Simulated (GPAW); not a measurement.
# Cr (Im-3m) in GPAW: reference runs

Aim: a first look at Cr with PBEsol, on the cell as given and on a disturbed one.

Program: GPAW 26.7.0. These are calculated values, not measurements. Logs are shortened: lines on timing, memory, paths and dates and some standing lists are left out, and cuts for length are marked. The log counts tension as positive stress, the text compression.

**1. The crystal as given**

It takes space group Im-3m (No. 229, cubic). Conventional cell: a = 2.969 Å, b = 2.969 Å, c = 2.969 Å, α = 90.00°, β = 90.00°, γ = 90.00°. Cr (site symmetry m-3m) is surrounded by 8 Cr at 2.57 Å.

**2. Single point, PBEsol, collinear spin, ferromagnetic start**

File run.py:

```python
from ase import Atoms
from ase.dft.bandgap import bandgap
from ase.io import write
from ase.units import GPa
from gpaw import GPAW, PW, setup_paths

setup_paths.insert(0, '.')

atoms = Atoms(['Cr'],
              cell=[[-1.4844496776, 1.4844496776, 1.4844496776],
                    [1.4844496776, -1.4844496776, 1.4844496776],
                    [1.4844496776, 1.4844496776, -1.4844496776]],
              scaled_positions=[[0.0, 0.0, 0.0]],
              pbc=True)
atoms.set_initial_magnetic_moments([3.0])

calc = GPAW(mode=PW(600),
            xc='PBEsol',
            kpts={'size': (12, 12, 12), 'gamma': True},
            occupations={'name': 'fermi-dirac', 'width': 0.05},
            nbands=11,
            convergence={'density': 1e-05, 'energy': 1e-05},
            maxiter=150,
            txt='gpaw.txt')
atoms.calc = calc
energy = atoms.get_potential_energy()
forces = atoms.get_forces()
stress = atoms.get_stress()
calc.write('gs.gpw')
write('result.traj', atoms)
print(f'Energy: {energy:.6f} eV')
print('Forces (eV/A):')
print(forces.round(4))
print('Stress (GPa):', (stress / GPa).round(3))
print('Moments:', calc.get_magnetic_moments().round(3))
print('Fermi level:', round(calc.get_fermi_level(), 4), 'eV')
print(f'Gap: {bandgap(calc)[0]:.4f} eV, direct: {bandgap(calc, direct=True)[0]:.4f} eV')
```

Potentials or basis: PAW data sets generated in the run's folder for this functional, pw.

Command:

```console
gpaw-setup -f PBEsol Cr
OMP_NUM_THREADS=1 python run.py
```

gpaw.txt:

```text
__  _  _
 | _ |_)|_||  |
 |__||  | ||/\| - 26.7.0

Input parameters:
  mode=PW(ecut=600.0),
  convergence={'density': 1e-05, 'energy': 1e-05},
  kpts=MonkhorstPack(size=(12, 12, 12), gamma=True),
  maxiter=150,
  nbands=11,
  occupations=Occupations(name='fermi-dirac', width=0.05),
  xc=XC(name='PBEsol')

Diagonalizing LCAO Hamiltonian
Converting LCAO to pw mode

       Cr

Atoms  # Å, Bohr magnetons
|   | symbol |        x |        y |        z |    initial magnetic moments |
|---|--------|----------|----------|----------|-----------------------------|
| 0 |     Cr | 0.000000 | 0.000000 | 0.000000 | ( 0.0000,  0.0000,  3.0000) |

Unit cell  # Å
| periodic |         x |         y |         z |  lengths |     angles |
|----------|-----------|-----------|-----------|----------|------------|
|      yes | -1.484450 |  1.484450 |  1.484450 | 2.571142 | 109.471221 |
|      yes |  1.484450 | -1.484450 |  1.484450 | 2.571142 | 109.471221 |
|      yes |  1.484450 |  1.484450 | -1.484450 | 2.571142 | 109.471221 |

Number of symmetries: 48
Symmetry operations  # r_c * U_cc + t_c -> r_c
|    | kind |            matrix            |
|----|------|------------------------------|
|  0 |  σ   |  1, 1, 1,  0, 0,-1,  0,-1, 0 |
|  1 |  C4  |  1, 1, 1,  0, 0,-1, -1, 0, 0 |
|  2 |  C2  |  1, 1, 1,  0,-1, 0,  0, 0,-1 |
|  3 |  S6  |  1, 1, 1,  0,-1, 0, -1, 0, 0 |
|  4 |  S6  |  1, 1, 1, -1, 0, 0,  0, 0,-1 |
|  5 |  C4  |  1, 1, 1, -1, 0, 0,  0,-1, 0 |
|  6 |  E   |  1, 0, 0,  0, 1, 0,  0, 0, 1 |
|  7 |  σ   |  1, 0, 0,  0, 1, 0, -1,-1,-1 |
|  8 |  σ   |  1, 0, 0,  0, 0, 1,  0, 1, 0 |
|  9 |  C3  |  1, 0, 0,  0, 0, 1, -1,-1,-1 |
| 10 |  C3  |  1, 0, 0, -1,-1,-1,  0, 1, 0 |
| 11 |  σ   |  1, 0, 0, -1,-1,-1,  0, 0, 1 |
| 12 |  σ   |  0, 1, 0,  1, 0, 0,  0, 0, 1 |
| 13 |  C2  |  0, 1, 0,  1, 0, 0, -1,-1,-1 |
| 14 |  C3  |  0, 1, 0,  0, 0, 1,  1, 0, 0 |
| 15 |  S4  |  0, 1, 0,  0, 0, 1, -1,-1,-1 |
| 16 |  S4  |  0, 1, 0, -1,-1,-1,  1, 0, 0 |
| 17 |  C3  |  0, 1, 0, -1,-1,-1,  0, 0, 1 |
| 18 |  C3  |  0, 0, 1,  1, 0, 0,  0, 1, 0 |
| 19 |  S4  |  0, 0, 1,  1, 0, 0, -1,-1,-1 |
| 20 |  σ   |  0, 0, 1,  0, 1, 0,  1, 0, 0 |
| 21 |  C3  |  0, 0, 1,  0, 1, 0, -1,-1,-1 |
| 22 |  C2  |  0, 0, 1, -1,-1,-1,  1, 0, 0 |
| 23 |  S4  |  0, 0, 1, -1,-1,-1,  0, 1, 0 |
| 24 |  C4  |  0, 0,-1,  1, 1, 1,  0,-1, 0 |
| 25 |  σ   |  0, 0,-1,  1, 1, 1, -1, 0, 0 |
| 26 |  S6  |  0, 0,-1,  0,-1, 0,  1, 1, 1 |
| 27 |  C2  |  0, 0,-1,  0,-1, 0, -1, 0, 0 |
| 28 |  C4  |  0, 0,-1, -1, 0, 0,  1, 1, 1 |
| 29 |  S6  |  0, 0,-1, -1, 0, 0,  0,-1, 0 |
| 30 |  S6  |  0,-1, 0,  1, 1, 1,  0, 0,-1 |
| 31 |  C4  |  0,-1, 0,  1, 1, 1, -1, 0, 0 |
| 32 |  C4  |  0,-1, 0,  0, 0,-1,  1, 1, 1 |
| 33 |  S6  |  0,-1, 0,  0, 0,-1, -1, 0, 0 |
| 34 |  σ   |  0,-1, 0, -1, 0, 0,  1, 1, 1 |
| 35 |  C2  |  0,-1, 0, -1, 0, 0,  0, 0,-1 |
| 36 |  C2  | -1, 0, 0,  1, 1, 1,  0, 0,-1 |
| 37 |  S6  | -1, 0, 0,  1, 1, 1,  0,-1, 0 |
| 38 |  S6  | -1, 0, 0,  0, 0,-1,  1, 1, 1 |
| 39 |  C2  | -1, 0, 0,  0, 0,-1,  0,-1, 0 |
| 40 |  C2  | -1, 0, 0,  0,-1, 0,  1, 1, 1 |
| 41 |  i   | -1, 0, 0,  0,-1, 0,  0, 0,-1 |
| 42 |  S4  | -1,-1,-1,  1, 0, 0,  0, 1, 0 |
| 43 |  C3  | -1,-1,-1,  1, 0, 0,  0, 0, 1 |
| 44 |  C3  | -1,-1,-1,  0, 1, 0,  1, 0, 0 |
| 45 |  σ   | -1,-1,-1,  0, 1, 0,  0, 0, 1 |
| 46 |  S4  | -1,-1,-1,  0, 0, 1,  1, 0, 0 |
| 47 |  C2  | -1,-1,-1,  0, 0, 1,  0, 1, 0 |

BZ-sampling:
  Number of BZ points: 1728
  Number of IBZ points: 72

  Monkhorst-Pack size: [12, 12, 12]
  Monkhorst-Pack shift: [0.041666666666666664, 0.041666666666666664, 0.041666666666666664]

K-points  # in reciprocal-cell coordinates
|     |                                coordinates |     weight |
|-----|--------------------------------------------|------------|
|   0 | ( -0.00000000,  -0.00000000,  -0.00000000) | 0.00057870 |
|   1 | (  0.08333333,  -0.00000000,  -0.00000000) | 0.00694444 |
|   2 | (  0.08333333,   0.08333333,  -0.08333333) | 0.00347222 |
|   3 | (  0.16666667,  -0.00000000,  -0.08333333) | 0.01388889 |
|   4 | (  0.16666667,  -0.00000000,  -0.00000000) | 0.00694444 |
|   5 | (  0.16666667,   0.08333333,  -0.08333333) | 0.01388889 |
|   6 | (  0.16666667,   0.16666667,  -0.16666667) | 0.00347222 |
|   7 | (  0.25000000,  -0.08333333,  -0.08333333) | 0.00462963 |
|   8 | (  0.25000000,  -0.00000000,  -0.08333333) | 0.02777778 |
|   9 | (  0.25000000,  -0.00000000,  -0.00000000) | 0.00694444 |
| ... |                                            |            |
|  71 | (  0.50000000,   0.50000000,   0.50000000) | 0.00057870 |

Plane wave coefficients: 466
Cutoff: 600.0 eV

Spin-components: 2 (collinear spins)
Bands:           11
Projectors:      6
Spin-degeneracy: 1
Datatype:        complex128

Parallelization:
  kpt:    1
  domain: 1
  band:   1

Density:
  Valence electrons: 6.0
  Components: 2
  Grid points: [15 15 15]
  Charge: 0.0  # |e|

Potential:
  Grid points: [15 15 15]

species:
  Cr:
    name:    Chromium
    Z:       24.0
    valence: 6
    core:    18
    charge:  0.0  # [|e|]
    compensation charges:
      type: gauss
      rc: 0.35  # [Å]
      lmax: 2
    cutoffs:
      filter: 2.14  # [Å]
      core: 3.04  # [Å]
    projectors
    | kind |    occ | energy [eV] | rcut [Å] |
    |------|--------|-------------|----------|
    |   4s |  1.000 |      -4.015 |    1.164 |
    |   4p |  0.000 |      -0.955 |    1.217 |
    |   3d |  5.000 |      -2.928 |    1.111 |
    |    s |        |      23.196 |    1.164 |
    |    p |        |      26.257 |    1.217 |
    |    d |        |      24.283 |    1.111 |

    Using partial waves for Cr as LCAO basis

Reference energy: -28553.124111  # eV

eigensolver:
[... 26 lines left out ...]
convergence criteria:
- Maximum integral of absolute [dens]ity change: 1e-05 electrons / valence electron
- Maximum [total energy] change in last 3 cyles: 1e-05 eV / valence electron
- Maximum integral of absolute [eigenst]ate change: 4e-08 eV^2 / valence electron
maximum number of iterations: 150

SCF iterations
|iter     | |      energy | eigst |  dens |  magmom |
|---------|-|-------------|-------|-------|---------|
|iter:   1| |   -8.946049 | -0.24 |       |  +2.9979|
|iter:   2| |   -8.981385 | -1.88 | -0.46 |  +2.9170|
|iter:   3| |   -9.679473 | -1.72 | -0.48 |  +1.3118|
|iter:   4| |   -9.834650 | -1.68 | -0.71 |  -0.1844|
|iter:   5| |   -9.850922 | -2.32 | -1.12 |  -0.1384|
|iter:   6| |   -9.850905 | -2.82 | -1.48 |  +0.3227|
|iter:   7| |   -9.862318 | -2.68 | -1.27 |  -0.0779|
|iter:   8| |   -9.862474 | -3.45 | -1.69 |  -0.0040|
|iter:   9| |   -9.862553 | -5.06 | -2.55 |  -0.0057|
|iter:  10| |   -9.862576 | -5.44 | -2.91 |  +0.0023|
|iter:  11| |   -9.862579c| -6.77 | -3.40 |  -0.0006|
|iter:  12| |   -9.862578c| -8.12c| -3.96 |  +0.0001|
|iter:  13| |   -9.862579c| -8.42c| -4.83 |  -0.0000|
|iter:  14| |   -9.862579c| -9.04c| -5.55c|  -0.0000|

Converged in 14 steps
Energy contributions relative to reference atoms: (reference = -28553.124111)

Energy contributions:
  Kinetic:         -26.172090
  Coulomb:          18.404734
  Zero:              0.196288
  External:          0.000000
  Xc:               -2.288550
  Entropy:          -0.005923
  Spinorbit:         0.000000
  ----------------------------
  Free energy:      -9.865540
  Extrapolated:     -9.862579

dipole moment: (-3.682222, -3.682222, -3.682222)  # |e|*Ang

Total magnetic moment: (0.000000, 0.000000, -0.000001)

Local magnetic moments
|        x |        y |        z |
|----------|----------|----------|
| 0.000000 | 0.000000 | 0.000000 |  # Cr   0

Fermi level: 9.366
Eigenvalues  # (at kpt = [-0.000, -0.000, -0.000])
| band index |      eig [eV] | occ [0-1] |      eig [eV] | occ [0-1] |
|------------|---------------|-----------|---------------|-----------|
|          0 |         2.063 |     1.000 |         2.063 |     1.000 |
|          1 |         8.646 |     1.000 |         8.646 |     1.000 |
|          2 |         8.646 |     1.000 |         8.646 |     1.000 |
|          3 |         8.646 |     1.000 |         8.646 |     1.000 |
|          4 |        10.318 |     0.000 |        10.318 |     0.000 |
|          5 |        10.318 |     0.000 |        10.318 |     0.000 |
|          6 |        21.042 |     0.000 |        21.042 |     0.000 |
|          7 |        21.042 |     0.000 |        21.042 |     0.000 |
|          8 |        21.042 |     0.000 |        21.042 |     0.000 |
|          9 |        31.205 |     0.000 |        31.205 |     0.000 |
|         10 |        31.443 |     0.000 |        31.443 |     0.000 |

No gap
No difference between direct/indirect transitions

Forces  # eV/Ang
|        x |        y |        z |
|----------|----------|----------|
| -0.00000 | -0.00000 | -0.00000 |  # Cr   0

Stress tensor  # eV/Ang^3
|         x |         y |        z |
|-----------|-----------|----------|
|  0.202989 | -0.000000 | 0.000000 |
| -0.000000 |  0.202989 | 0.000000 |
|  0.000000 |  0.000000 | 0.202989 |

# Writing to gs.gpw (mode='')
```

stdout:

```text
Energy: -9.862579 eV
Forces (eV/A):
[[-0. -0. -0.]]
Stress (GPa): [32.522 32.522 32.522  0.     0.    -0.   ]
Moments: [0.]
Fermi level: 9.3658 eV
Gap: 0.0000 eV, direct: 0.0000 eV
```

Run time: 14 s. Hardware: 1 thread of Intel Xeon 6975P-C (Granite Rapids), shared host; peak memory 0.14 GiB.

What came out:

- Free energy: -9.8655 eV
- Pressure: -32.5 GPa
- Band gap on the k mesh: none (metal or under the smearing width)
- Net moment: 0.00 μB per cell

Levels at points of the mesh, in eV from the Fermi level:
Spin up:
```tsv
k point	band 1	band 2	band 3	band 4	band 5	band 6
(0.00, 0.00, 0.00)	-7.30	-0.72	-0.72	-0.72	0.95	0.95
(0.50, 0.50, 0.00)	-3.76	-1.99	0.95	0.95	1.21	2.40
(0.50, 0.50, 0.50)	-3.54	-3.54	2.07	2.07	2.07	9.27
```
Spin down:
```
           k point  band 1  band 2  band 3  band 4  band 5  band 6  band 7
(0.00, 0.00, 0.00)   -7.30   -0.72   -0.72   -0.72    0.95    0.95   11.68
(0.50, 0.50, 0.00)   -3.76   -1.99    0.95    0.95    1.21    2.40    8.54
(0.50, 0.50, 0.50)   -3.54   -3.54    2.07    2.07    2.07    9.27    9.27
```

Caveat: the starting moments collapsed, and a magnetic state may lie lower; the pressure on the cell as given is tens of GPa.

**3. Single point, PBEsol, collinear spin, ferromagnetic start (cell strained at random at fixed volume)**

Changes to run.py since step 2:

```diff
@@ -9,6 +9,6 @@
 atoms = Atoms(['Cr'],
-              cell=[[-1.4844496776, 1.4844496776, 1.4844496776],
-                    [1.4844496776, -1.4844496776, 1.4844496776],
-                    [1.4844496776, 1.4844496776, -1.4844496776]],
-              scaled_positions=[[0.0, 0.0, 0.0]],
+              cell=[[-1.480624, 1.472666, 1.422752],
+                    [1.549071, -1.496421, 1.514953],
+                    [1.466923, 1.48272, -1.446506]],
+              scaled_positions=[[0.006545, -0.004915, -0.023264]],
               pbc=True)
```

Potentials or basis: PAW data sets generated in the run's folder for this functional, pw.

Command:

```console
gpaw-setup -f PBEsol Cr
OMP_NUM_THREADS=1 python run.py
```

Run time: 2 min. Hardware: 1 thread of Intel Xeon 6975P-C (Granite Rapids), shared host; peak memory 0.35 GiB.

It converged, with:

```
Free energy            : -9.8570 eV
Pressure               : -32.2 GPa
Band gap on the k mesh : none (metal or under the smearing width)
Net moment             : 0.00 μB per cell
```

Stress tensor (GPa, compression positive):
```
-35.96   0.25  -2.29
  0.25 -31.20   0.83
 -2.29   0.83 -29.55
```

Levels at points of the mesh, in eV from the Fermi level:
Spin up:
```csv
k point,band 1,band 2,band 3,band 4,band 5,band 6,band 7
"(0.00, 0.00, 0.00)",-7.30,-0.96,-0.79,-0.45,0.89,1.05,11.65
"(0.00, 0.00, 0.50)",-3.75,-1.91,0.84,0.94,1.16,2.40,8.53
"(0.00, 0.50, 0.00)",-3.78,-2.04,0.54,1.00,1.36,2.26,8.07
"(0.00, 0.50, 0.50)",-3.76,-2.15,0.95,1.09,1.32,2.35,8.55
"(0.50, 0.00, 0.00)",-3.76,-2.10,1.02,1.22,1.23,2.45,8.85
"(0.50, 0.00, 0.50)",-3.74,-1.88,0.77,1.09,1.32,2.52,8.95
"(0.50, 0.50, 0.00)",-3.75,-1.92,0.80,0.88,1.21,2.34,8.38
"(0.50, 0.50, 0.50)",-3.57,-3.51,1.83,2.10,2.28,8.83,9.41
```
Spin down:
| k point | band 1 | band 2 | band 3 | band 4 | band 5 | band 6 | band 7 |
| --- | --- | --- | --- | --- | --- | --- | --- |
| (0.00, 0.00, 0.00) | -7.30 | -0.96 | -0.79 | -0.45 | 0.89 | 1.05 | 11.65 |
| (0.00, 0.00, 0.50) | -3.75 | -1.91 | 0.84 | 0.94 | 1.16 | 2.40 | 8.53 |
| (0.00, 0.50, 0.00) | -3.78 | -2.04 | 0.54 | 1.00 | 1.36 | 2.26 | 8.07 |
| (0.00, 0.50, 0.50) | -3.76 | -2.15 | 0.95 | 1.09 | 1.32 | 2.35 | 8.55 |
| (0.50, 0.00, 0.00) | -3.76 | -2.10 | 1.02 | 1.22 | 1.23 | 2.45 | 8.85 |
| (0.50, 0.00, 0.50) | -3.74 | -1.88 | 0.77 | 1.09 | 1.32 | 2.52 | 8.95 |
| (0.50, 0.50, 0.00) | -3.75 | -1.92 | 0.80 | 0.88 | 1.21 | 2.34 | 8.38 |
| (0.50, 0.50, 0.50) | -3.57 | -3.51 | 1.83 | 2.10 | 2.28 | 8.83 | 9.41 |

Caveat: the starting moments collapsed, and a magnetic state may lie lower; the cell as given lies far from equilibrium.
